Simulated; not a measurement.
**InSe: the effect of target pressure**

Crystal: InSe.

```xyz
4
Lattice="2.0000 1.1547 8.4400 -2.0000 1.1547 8.4400 0.0000 -2.3094 8.4400" Properties=species:S:1:pos:R:3 pbc="T T T"
In    0.0000    0.0000   22.4994
In    0.0000    0.0000    0.0000
Se    0.0000    0.0000    4.3525
Se    0.0000    0.0000    9.7102
```

Alike in all runs:

| Quantity | Value |
| --- | --- |
| Program | unnamed code |
| Task | relaxation of cell and atoms |
| Functional | PBEsol |
| Potentials or basis | all-electron LAPW, scalar-relativistic |
| Basis error allowed | 0.002 eV/atom |
| k mesh | 8 × 8 × 8 |
| Occupations | fermi-dirac, width 0.05 eV |
| Spin | no spin polarisation |

Each run relaxes the cell or the atoms first.

Problem. One run gave: relaxed volume 23.79 Å³/atom. Which target pressure did it use?
A. 20 GPa
B. 0 GPa
C. 30 GPa
D. 10 GPa
E. 5 GPa

Solution. D.

```tsv
target pressure	relaxed volume (Å³/atom)
0 GPa	29.40
5 GPa	25.62
10 GPa	23.79
20 GPa	21.44
30 GPa	19.81
```

Caveats: the volume moved by over 15 % (some runs).

Run times: 5 timed runs behind this (PBEsol cell relaxation; inputs of 4 atoms) needed 4.2 to 6.6 min of wall time each (median 6.2 min), on 2 threads of Arm Neoverse V2. The hosts were shared with other jobs. The program was a development build.
